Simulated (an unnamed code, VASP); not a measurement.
Two plane-wave programs on SrTe

File INCAR:

```
PREC = Accurate ; ENCUT = 520
EDIFF = 1E-8 ; ISMEAR = -1
SIGMA = 0.03 ; LREAL = F
LASPH = T ; NELM = 100
ALGO = Normal ; ISIF = 2
LWAVE = F ; LCHARG = F
GGA = PE ; LEFG = T
NBANDS = 15
```

KPOINTS

```
Automatic mesh
0
Gamma
  7 7 7
```

File POSCAR:

```
SrTe
1.0
    4.0879160000      0.0000000000      0.0000000000
    0.0000000000      4.0879160000      0.0000000000
    0.0000000000      0.0000000000      4.0879160000
Sr Te
1 1
Direct
    0.0000000000      0.0000000000      0.0000000000
    0.5000000000      0.5000000000      0.5000000000
```

Input for the unnamed code:

```yaml
crystal:
  lattice:
    - [4.087916, 0.0, 0.0]
    - [0.0, 4.087916, 0.0]
    - [0.0, 0.0, 4.087916]
  atoms:
    - { symbol: Sr, position: [0.0, 0.0, 0.0] }
    - { symbol: Te, position: [0.5, 0.5, 0.5] }
kpoints:
  mp_grid: { grid: [7, 7, 7] }
  band_path:
    path:
      - [0.0, 0.0, 0.0]
      - [0.0, 0.5, 0.0]
      - [0.5, 0.5, 0.0]
      - [0.0, 0.0, 0.0]
      - [0.5, 0.5, 0.5]
      - [0.0, 0.5, 0.0]
      - [0.5, 0.5, 0.5]
      - [0.5, 0.5, 0.0]
    npoints: 6
scf:
  occupations: { method: fermi_dirac, width: 0.03 }
hamiltonian:
  xc: pbe
  pseudopotentials: { kind: paw }
output:
  forces: true
  stress: true
  eigenvalues: true
  efg: { contact_densities: true }
  populations: true
  write_density: true
  write_potential: true
  elf: true
  volumetric_format: npy
```

Change from the starting cell: volume scaled by 1, PAW files.

Alike in both runs: task electric field gradients; functional PBE; k mesh 7 × 7 × 7; occupations fermi-dirac, width 0.03 eV; no spin polarisation.

|  | VASP | unnamed code |
| --- | --- | --- |
| version | VASP 6.6.1 | unnamed code |
| potentials or method | VASP PAW PBE potentials, release 64 (Sr_sv, Te) | PAW with the unnamed code's default frozen-core files, scalar-relativistic |
| plane-wave cutoff (eV) | 520 | 420 |
| valence electrons in the cell | 16 | 26 |

```csv
,VASP,unnamed code,unnamed code less VASP
pressure (GPa),0.0,-0.1,-0.11
Vzz of the field gradient on the site that differs most (V/Å²),0.0,0.0,0.00
```

The two sets of potentials don't hold the same shells in valence. The unnamed code warned: «gradients_without_spin_orbit».

Caveats: spin-orbit coupling is left out, which moves the levels of the heavy elements; an odd mesh through Γ misses points on the zone boundary, where band edges often lie.

Run times:

|  | unnamed code | VASP |
| --- | --- | --- |
| wall time | 4 s | not given |
| run on | 1 thread | 1 core |
| processor | AMD EPYC 7B13 (Zen 3) | Intel Xeon Platinum 8259CL (Skylake/Cascade Lake) |
| launch command | `dft run input.yaml --threads 1 --pin off --max-ram 2048MiB --backend cpu --events-out ev --progress --plain --runs-dir out` | `mpirun -np 1 vasp_std > vasp.out` |

Each time is that of a single run on a host shared with other jobs, which can slow it. A time includes anything else that the run computed. The unnamed code was a development build.
